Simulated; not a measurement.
## HfIr3: competing structures

Level of theory: DFT PBE, scalar-relativistic, plane waves, PAW. All cells share a 420 eV cutoff and Γ-centred k meshes spaced at most 0.3 Å⁻¹ (0.19 for metals, 2π included).

All energies are static (0 K, no zero-point motion). Larger cells and other orderings weren't all tried, so the list isn't exhaustive. For metals, differences of a few meV/atom aren't resolved. Spin–orbit coupling is left out. No run is spin-polarised.

```
#        started from         space group  atoms  V (Å³/atom)  ΔE (meV/atom)  gap on mesh (eV)
1       database cell     Pm-3m (No. 221)      4         15.6              0              0.00
2  Ni3Sn (D0_19) type  P6_3/mmc (No. 194)      8         15.7             65              0.00
3            A15 type     Pm-3n (No. 223)      8         16.4            602              0.00
4          Na3As type  P6_3/mmc (No. 194)      8         17.2            841              0.00
```

The lowest structure: Space group Pm-3m (No. 221), cubic, a = 3.968 Å. Hf has 12 Ir at 2.81 Å; Ir has 4 Hf at 2.81 Å and 8 Ir at 2.81 Å. Its energy against the elements is -0.77 eV/atom. Energies over the elements count from the lowest elemental structures computed at the same level, with no empirical corrections.

```xyz
4
Lattice="3.9678 0.0000 0.0000 0.0000 3.9678 0.0000 0.0000 0.0000 3.9678" Properties=species:S:1:pos:R:3 pbc="T T T"
Hf    0.0000    0.0000    0.0000
Ir    0.0000    1.9839    1.9839
Ir    1.9839    0.0000    1.9839
Ir    1.9839    1.9839    0.0000
```

The second: Space group P6_3/mmc (No. 194), hexagonal, a = 5.653 Å, c = 4.544 Å. Around Hf lie 12 Ir at 2.82–2.83 Å; around Ir lie 8 Ir at 2.75–2.90 Å and 4 Hf at 2.82–2.83 Å.

Run times: 9 of the runs behind this took 5.2 s to 6.6 min of wall time each (median 16 s), on 1 to 8 threads of various Arm Neoverse and Intel Xeon processors (where recorded). Launch command of the longest: `dft run input.yaml --threads 1 --pin off --max-ram 2560MiB --backend cpu --events-out ev --progress --plain --runs-dir out`. Some hosts were shared, and the program was a development build.
